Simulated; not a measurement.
# Orbital-resolved density of states of LuHg

```xyz
2
Lattice="3.6100 0.0000 0.0000 0.0000 3.6100 0.0000 0.0000 0.0000 3.6100" Properties=species:S:1:pos:R:3 pbc="T T T"
Lu    1.8050    1.8050    1.8050
Hg    0.0000    0.0000    0.0000
```

Atom numbers follow the list: Lu1, Hg2.

The cell is the one relaxed in the Materials Project (mp-2522), not relaxed further here; entries there can be hypothetical.

Spin–orbit coupling is left out, though it moves levels of the heavy atoms by tenths of an eV or more.

The calculation used DFT, PBE, all-electron LAPW, scalar-relativistic.

The runs use a Γ-centred 10×10×10 k mesh, Fermi–Dirac smearing of 0.05 eV, basis error target 0.5 meV/atom, no spin polarisation.

States per eV for one atom of each kind, in 0.4 eV bins named by their centres, from the Fermi level, projected on a minimal set of Löwdin-orthogonalised atomic shells; orbitals are real harmonics on the Cartesian axes, equal curves share a column, and empty bins are left out, as is all above 4.2 eV, near the top of the computed bands.

Lu1 4f:

```
# E all fz3 fxz2=fyz2 fz(x2-y2) fxyz fx(x2-3y2)=fy(3x2-y2)
-7.9 0.04 0.00 0.01 0.01 0.00 0.01
-7.5 0.09 0.01 0.01 0.01 0.04 0.01
-7.1 0.01 0.00 0.00 0.00 0.00 0.00
-6.7 0.02 0.00 0.00 0.00 0.00 0.00
-6.3 0.08 0.02 0.01 0.00 0.01 0.01
-5.9 1.63 0.33 0.15 0.04 0.53 0.22
-5.5 32.84 4.58 4.79 4.92 4.33 4.71
-5.1 0.22 0.04 0.02 0.01 0.06 0.03
-4.7 0.03 0.00 0.00 0.00 0.02 0.00
-4.3 0.01 0.00 0.00 0.00 0.01 0.00
```

Lu1 5d:

```
# E all dz2=dx2-y2 dxz=dyz=dxy
-8.3 0.01 0.00 0.00
-7.9 0.34 0.08 0.06
-7.5 0.30 0.03 0.08
-7.1 0.05 0.01 0.01
-6.7 0.04 0.01 0.01
-6.3 0.06 0.01 0.02
-5.9 0.14 0.01 0.04
-5.5 0.13 0.01 0.04
-5.1 0.27 0.00 0.09
-4.7 0.28 0.00 0.09
-4.3 0.14 0.00 0.04
-3.9 0.10 0.02 0.02
-3.5 0.10 0.03 0.01
-3.1 0.13 0.05 0.01
-2.7 0.17 0.06 0.01
-2.3 0.26 0.08 0.03
-1.9 0.72 0.11 0.17
-1.5 0.86 0.10 0.22
-1.1 0.57 0.08 0.14
-0.7 0.62 0.10 0.14
-0.3 0.80 0.20 0.14
0.1 1.71 0.65 0.14
0.5 0.68 0.27 0.05
0.9 1.32 0.44 0.14
1.3 1.91 0.54 0.28
1.7 1.32 0.15 0.34
2.1 1.27 0.11 0.35
2.5 0.86 0.14 0.19
2.9 0.98 0.15 0.22
3.3 1.93 0.20 0.51
3.7 1.41 0.12 0.39
```

Hg2 5d:

```
# E all dz2=dx2-y2 dxz=dyz=dxy
-8.3 0.12 0.01 0.03
-7.9 8.62 1.86 1.64
-7.5 12.34 1.61 3.04
-7.1 2.54 1.17 0.07
-6.7 0.10 0.02 0.02
-6.3 0.08 0.02 0.01
-5.9 0.09 0.03 0.01
-5.5 0.22 0.05 0.04
-5.1 0.12 0.06 0.00
-4.7 0.07 0.03 0.00
-4.3 0.01 0.01 0.00
-3.9 0.01 0.00 0.00
-3.5 0.01 0.00 0.00
-3.1 0.01 0.00 0.00
-2.7 0.02 0.00 0.00
-2.3 0.02 0.01 0.00
-1.9 0.04 0.01 0.01
-1.5 0.04 0.01 0.01
-1.1 0.02 0.01 0.00
-0.7 0.02 0.01 0.00
-0.3 0.03 0.01 0.00
0.1 0.06 0.03 0.00
0.5 0.02 0.01 0.00
0.9 0.04 0.00 0.01
1.3 0.05 0.00 0.02
1.7 0.02 0.00 0.01
2.1 0.02 0.00 0.01
2.5 0.03 0.00 0.01
2.9 0.03 0.00 0.01
3.3 0.07 0.00 0.02
3.7 0.03 0.00 0.01
```

Lu1 6s:

```
# E all
-8.7 0.03
-8.3 0.10
-7.9 0.33
-7.5 0.03
-7.1 0.08
-6.7 0.09
-6.3 0.10
-5.9 0.10
-5.5 0.08
-5.1 0.05
-4.7 0.02
-4.3 0.02
-3.9 0.04
-3.5 0.08
-3.1 0.11
-2.7 0.15
-2.3 0.20
-1.9 0.30
-1.5 0.27
-1.1 0.09
-0.7 0.04
-0.3 0.03
0.1 0.02
0.5 0.01
0.9 0.13
1.3 0.28
1.7 0.11
2.1 0.10
2.5 0.10
2.9 0.07
3.3 0.08
3.7 0.09
```

Hg2 6s:

```
# E all
-8.7 0.02
-8.3 0.09
-7.9 0.29
-7.5 0.13
-7.1 0.13
-6.7 0.15
-6.3 0.21
-5.9 0.35
-5.5 0.28
-5.1 0.50
-4.7 0.31
-4.3 0.12
-3.9 0.06
-3.5 0.04
-3.1 0.04
-2.7 0.03
-2.3 0.04
-1.9 0.04
-1.5 0.04
-1.1 0.04
-0.7 0.03
-0.3 0.04
0.1 0.03
0.5 0.03
0.9 0.06
1.3 0.10
1.7 0.07
2.1 0.02
2.5 0.03
2.9 0.03
3.3 0.02
3.7 0.05
```

Run time: the run behind this (2 atoms in its input) needed 43 s on one thread (processor not recorded). The program was a development build.
